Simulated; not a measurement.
KAsO3: a run for the field gradients

```yaml
crystal:
  lattice:
    - [7.5548151533, 0.0, 0.0]
    - [1.9628276403, 7.2953779652, 0.0]
    - [3.6951736807, -0.23456163, 9.5954102211]
  atoms:
    - { symbol: K, position: [0.9051, 0.1057, 0.8408] }
    - { symbol: K, position: [0.0949, 0.8943, 0.1592] }
    - { symbol: K, position: [0.7569, 0.2341, 0.4988] }
    - { symbol: K, position: [0.2431, 0.7659, 0.5012] }
    - { symbol: K, position: [0.3027, 0.4825, 0.8281] }
    - { symbol: K, position: [0.6973, 0.5175, 0.1719] }
    - { symbol: As, position: [0.4704, 0.9744, 0.796] }
    - { symbol: As, position: [0.5296, 0.0256, 0.204] }
    - { symbol: As, position: [0.7303, 0.7329, 0.5233] }
    - { symbol: As, position: [0.2697, 0.2671, 0.4767] }
    - { symbol: As, position: [0.819, 0.6404, 0.7976] }
    - { symbol: As, position: [0.181, 0.3596, 0.2024] }
    - { symbol: O, position: [0.5819, 0.1379, 0.764] }
    - { symbol: O, position: [0.4181, 0.8621, 0.236] }
    - { symbol: O, position: [0.2401, 0.9981, 0.885] }
    - { symbol: O, position: [0.7599, 0.0019, 0.115] }
    - { symbol: O, position: [0.5081, 0.8645, 0.6395] }
    - { symbol: O, position: [0.4919, 0.1355, 0.3605] }
    - { symbol: O, position: [0.583, 0.7856, 0.8739] }
    - { symbol: O, position: [0.417, 0.2144, 0.1261] }
    - { symbol: O, position: [0.8802, 0.8602, 0.451] }
    - { symbol: O, position: [0.1198, 0.1398, 0.549] }
    - { symbol: O, position: [0.6464, 0.6204, 0.44] }
    - { symbol: O, position: [0.3536, 0.3796, 0.56] }
    - { symbol: O, position: [0.802, 0.5774, 0.6418] }
    - { symbol: O, position: [0.198, 0.4226, 0.3582] }
    - { symbol: O, position: [0.9898, 0.7478, 0.764] }
    - { symbol: O, position: [0.0102, 0.2522, 0.236] }
    - { symbol: O, position: [0.8039, 0.4619, 0.8936] }
    - { symbol: O, position: [0.1961, 0.5381, 0.1064] }
kpoints:
  mp_grid: { grid: [3, 3, 2] }
scf:
  occupations: { method: fermi_dirac, width: 0.02 }
  max_iter: 3
hamiltonian:
  xc: pbe
  pseudopotentials: { kind: paw }
output:
  forces: true
  stress: true
  populations: true
  efg:
    quadrupole_moments_barn: { K: 0.0603, As: 0.311, O: -0.02558 }
    contact_densities: true
```

```sh
dft run input.yaml --threads 1 --pin off --max-ram 3072MiB --backend cpu --events-out ev --progress --plain --runs-dir out
```

Q: What happens when this input is run?

A: The run did not converge. The input holds a cap of too few SCF iterations. The program says:

```
Error: did not converge after 3 iterations: dr2 = 2.05e-3 (threshold 1.00e-7), under the density mixer `msr1`, which `scf.mixing.algorithm: auto` chose by the deck's other keys (type `scf.mixing.algorithm: msr1` to keep it); raise `scf.max_iter`, which need not help a stalled SCF, or adjust the mixing (`scf.mixing`) or, under a smearing, its width (`scf.occupations.width`, in either direction: another width is another result) …
```

```
SCF iter   1: F=—  HF=-48577.753090 eV  |F-HF|=—  |Δ(HF+E_count)|=         —  Δρ=2.17e-3  dr2=3.97e-2  ethr=1.77e-3  ⟨swp⟩=8.7  Hψ=16459  notcnv=0
preconditioner: auto → Resta (q_TF=auto, 2.411 Å⁻¹)  ε∞=3.1  [insulator: Δε(μ)=3.721 eV  Ē_g=15.063 eV  σ=0.020 eV  W_gap=1.00  n_scr=118 (ndim 8)  ℏωp=21.7 eV  f_vac=0.219  D(μ)=0.00/eV (n_scr^D=0)  ε∞_Penn≈3.1]
SCF iter   2: F=—  HF=-48577.750414 eV  |F-HF|=—  |Δ(HF+E_count)|=   2.68e-3  Δρ=1.31e-3  dr2=6.73e-3  ethr=1.58e-5  ⟨swp⟩=7.0  Hψ=9320  notcnv=0
SCF iter   3: F=—  HF=-48577.750594 eV  |F-HF|=—  |Δ(HF+E_count)|=   1.81e-4  Δρ=4.76e-4  dr2=2.05e-3  ethr=2.67e-6  ⟨swp⟩=5.4  Hψ=7870  notcnv=0
```

Against a sound input the change was `scf.max_iter`: not typed → 3.

With the sound settings the run converges and gives V_zz (10²¹ V/m²) K1 -1.14 (η 0.97), K3 1.96 (η 0.27), K5 3.24 (η 0.56), As7 -18.86 (η 0.62), As9 -18.91 (η 0.62), As11 -18.72 (η 0.61), among others; a site carries the number of its first atom in the input. The calculated pressure of 7 GPa (PBE) comes largely from the unrelaxed atoms: it is 1.3 GPa once they are relaxed in the same cell. The largest force is 1.8 eV/Å, so the atoms aren't at the calculated equilibrium and relaxing them would move these values.

Timing: 3 timed runs behind this (inputs of 30 atoms; 1 unconverged or failed) lasted 40 s to 6.2 min of wall time each, on one thread of Intel Xeon Platinum 8375C (Ice Lake). The hosts were shared with other jobs. The program was a development build.
